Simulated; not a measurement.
Ag2S:

```
Ag S
1.0
     0.00000    3.12399    3.12399
     3.12399    0.00000    3.12399
     3.12399    3.12399    0.00000
Ag S
2 1
Direct
  0.25000 0.25000 0.25000
  0.75000 0.75000 0.75000
  0.00000 0.00000 0.00000
```

The cell is a database's computed one.

* Program: an electronic-structure code
* Task: relaxation of cell and atoms
* Functional: PBEsol
* Dispersion: D3(BJ)
* Potentials or basis: built-in PAW
* Cutoff: 420 eV (not typed: the program's choice for these potentials)
* k mesh: 7 × 7 × 7
* Occupations: fermi-dirac, width 0.05 eV
* Spin: no spin polarisation

At the start: volume 20.33 Å³/atom.

**Question.** Where does the relaxation end?

**Answer.** It ends after 5 steps and the volume is 18.06 Å³/atom (-11.1 %); space group Fm-3m (No. 225, to 0.05 Å).

The path:
| step | energy change (eV) | largest force (eV/Å) | volume (Å³) |
| --- | --- | --- | --- |
| 1 | 0.0000 | 0.0000 | 60.98 |
| 2 | -0.1811 | 0.0000 | 52.49 |
| 3 | -0.1959 | 0.0000 | 54.65 |
| 4 | -0.1972 | 0.0000 | 54.19 |
| 5 | -0.1956 | 0.0000 | 54.19 |

Final structure:
```
Ag S
1.0
     0.00000    3.00347    3.00347
     3.00347    0.00000    3.00347
     3.00347    3.00347    0.00000
Ag S
2 1
Direct
  0.25000 0.25000 0.25000
  0.75000 0.75000 0.75000
  0.00000 0.00000 0.00000
```

Caveat: the plane-wave basis is chosen anew once the cell has moved, so the energies of steps on either side of that aren't comparable; pairwise dispersion overbinds metals, which lowers pressure and volume; the PAW data sets come from PBE, with cores solved anew for the run's functional, which leaves a small shift of forces and pressure.

The PBEsol+D3(BJ) cell relaxation behind this (3 atoms in its input) needed 2.5 s (wall time) on 2 threads of AMD EPYC 9R14 (Zen 4), with a peak memory of 0.41 GiB. The command was `dft run input.yaml --threads 2 --pin off --max-ram 5632MiB --backend cpu --events-out ev --progress --plain --runs-dir out`. The host was shared, so the time is rough. The program was a development build.
